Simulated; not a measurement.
# LDA, PBE, PBEsol and r²SCAN on GaNi

```
Ga Ni
1.0
     2.87758    0.00000    0.00000
     0.00000    2.87758    0.00000
     0.00000    0.00000    2.87758
Ga Ni
1 1
Direct
  0.00000 0.00000 0.00000
  0.50000 0.50000 0.50000
```

Atoms are numbered in the order listed.

The cell is the one relaxed in the Materials Project (mp-1941), not relaxed further here; entries there can be hypothetical.

Spin polarisation is left out, and whether a magnetic state lies lower isn't shown here.

One fixed cell is solved with several functionals by LAPW (all electrons), scalar-relativistically. A positive pressure means that the functional wants a larger cell.

Sampling and basis: a Γ-centred 14×14×14 k mesh, Fermi–Dirac smearing of 0.05 eV, basis error target 0.25 meV/atom, no spin polarisation.

```tsv
setting	P (GPa)	lowest level at Γ above −25 eV, from the valence-band top or, without a gap, the Fermi level (eV)
PBE	7.15	-15.32
LDA	-6.70	-15.37
PBEsol	-0.74	-15.27
r²SCAN	-0.02	-15.85
```

Timing: 4 timed runs behind this (inputs of 2 atoms) took 17 to 47 s of wall time each, on one thread of Arm Neoverse V1 (where recorded). Some hosts were shared with other jobs. The program was a development build.
